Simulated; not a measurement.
## Two inputs for CaF2 with Cu replacing Ca

This input was run with an electronic-structure code:

```yaml
crystal:
  lattice:
    - [0.0, 5.462, 5.462]
    - [5.462, 0.0, 5.462]
    - [5.462, 5.462, 0.0]
  atoms:
    - { symbol: Cu, position: [0.0, 0.0, 0.0] }
    - { symbol: Ca, position: [0.0, 0.0, 0.5] }
    - { symbol: Ca, position: [0.0, 0.5, 0.0] }
    - { symbol: Ca, position: [0.0, 0.5, 0.5] }
    - { symbol: Ca, position: [0.5, 0.0, 0.0] }
    - { symbol: Ca, position: [0.5, 0.0, 0.5] }
    - { symbol: Ca, position: [0.5, 0.5, 0.0] }
    - { symbol: Ca, position: [0.5, 0.5, 0.5] }
    - { symbol: F, position: [0.125, 0.125, 0.125] }
    - { symbol: F, position: [0.125, 0.125, 0.625] }
    - { symbol: F, position: [0.125, 0.625, 0.125] }
    - { symbol: F, position: [0.125, 0.625, 0.625] }
    - { symbol: F, position: [0.625, 0.125, 0.125] }
    - { symbol: F, position: [0.625, 0.125, 0.625] }
    - { symbol: F, position: [0.625, 0.625, 0.125] }
    - { symbol: F, position: [0.625, 0.625, 0.625] }
    - { symbol: F, position: [0.375, 0.375, 0.375] }
    - { symbol: F, position: [0.375, 0.375, 0.875] }
    - { symbol: F, position: [0.375, 0.875, 0.375] }
    - { symbol: F, position: [0.375, 0.875, 0.875] }
    - { symbol: F, position: [0.875, 0.375, 0.375] }
    - { symbol: F, position: [0.875, 0.375, 0.875] }
    - { symbol: F, position: [0.875, 0.875, 0.375] }
    - { symbol: F, position: [0.875, 0.875, 0.875] }
total_charge: -1
kpoints:
  mp_grid: { grid: [3, 3, 3] }
scf:
  occupations: { method: fermi_dirac, width: 0.15 }
hamiltonian:
  xc: lda
  pseudopotentials: { kind: paw }
output:
  forces: true
  stress: true
  populations: true
  efg:
    quadrupole_moments_barn: { Cu: -0.22, Ca: -0.0408 }
    contact_densities: true
```

```sh
dft run input.yaml --threads 1 --pin off --max-ram 3072MiB --backend cpu --events-out ev --progress --plain --runs-dir out
```

It converged. Of its output the block on the nuclei alone is shown, without the SCF iterations, energies, forces and stress (one atom of each set):

```
--- PAW observables at the nuclei: V_zz in 10²¹ V/m², potentials from the cell's mean, atoms counted from 1 ---
  atom   1  Cu V_zz =    +0.000000   η = 0.0000   by run symmetry: forbidden   C_q = -0.0000 MHz
            electrostatic potential = -3755.344014 V   contact ρ = 146733.834552 e/Å³
  atom   2  Ca V_zz =    -0.731301   η = 0.8794   by run symmetry: allowed   C_q = +0.7215 MHz
            electrostatic potential = -2213.550497 V   contact ρ = 40966.999249 e/Å³
  atom   8  Ca V_zz =    -0.000000   η = 0.0000   by run symmetry: forbidden   C_q = +0.0000 MHz
            electrostatic potential = -2213.146248 V   contact ρ = 40967.008854 e/Å³
  atom   9  F  V_zz =    +0.723397   η = 0.0000   by run symmetry: allowed
            electrostatic potential = -737.259863 V   contact ρ = 3084.751667 e/Å³
  atom  12  F  V_zz =    +0.191135   η = 0.0000   by run symmetry: allowed
            electrostatic potential = -736.582672 V   contact ρ = 3084.192258 e/Å³
```

**Question.** Can these gradients be trusted, and how do they compare with a run on standard settings?

**Answer.** As results of these settings, within the limits told below. Against the standard input the change is `hamiltonian.xc`: pbe → lda; `scf.occupations.width`: 0.01 → 0.15. A site carries the number of its first atom; V_zz in 10²¹ V/m².

```json
{"site": "Cu", "atom": "1", "V_zz standard": "0.00", "η standard": "–", "V_zz here": "0.00", "η here": "–"}
{"site": "Ca2", "atom": "2", "V_zz standard": "-0.72", "η standard": "0.87", "V_zz here": "-0.73", "η here": "0.88"}
{"site": "F9", "atom": "9", "V_zz standard": "0.62", "η standard": "0.00", "V_zz here": "0.72", "η here": "0.00"}
{"site": "F12", "atom": "12", "V_zz standard": "0.20", "η standard": "0.00", "V_zz here": "0.19", "η here": "0.00"}
```

The largest change of V_zz is on F9, from 0.62 to 0.72. In per cent, |V_zz| changes by +1 on Ca, +16 on F (all sites that start above 0.5). Other sites without a gradient aren't listed. Its pressure is -9 GPa, against 0 GPa in the reference run. SCF iterations: 10 and 11.

On the reference run: The defect repeats with the cell of 24 atoms, so it feels its images: sites between two images don't show the values beside a lone defect, and zeros or small values of η there can come from the images' arrangement. A uniform background compensates the cell's charge. The neighbours have not yet relaxed around the defect (largest force 0.53 eV/Å), so a real crystal will differ.

Two timed runs behind this (inputs of 24 atoms) needed 10 s of wall time each, on one thread of Intel Xeon 6975P-C (Granite Rapids). The hosts were shared, and the program was a development build.
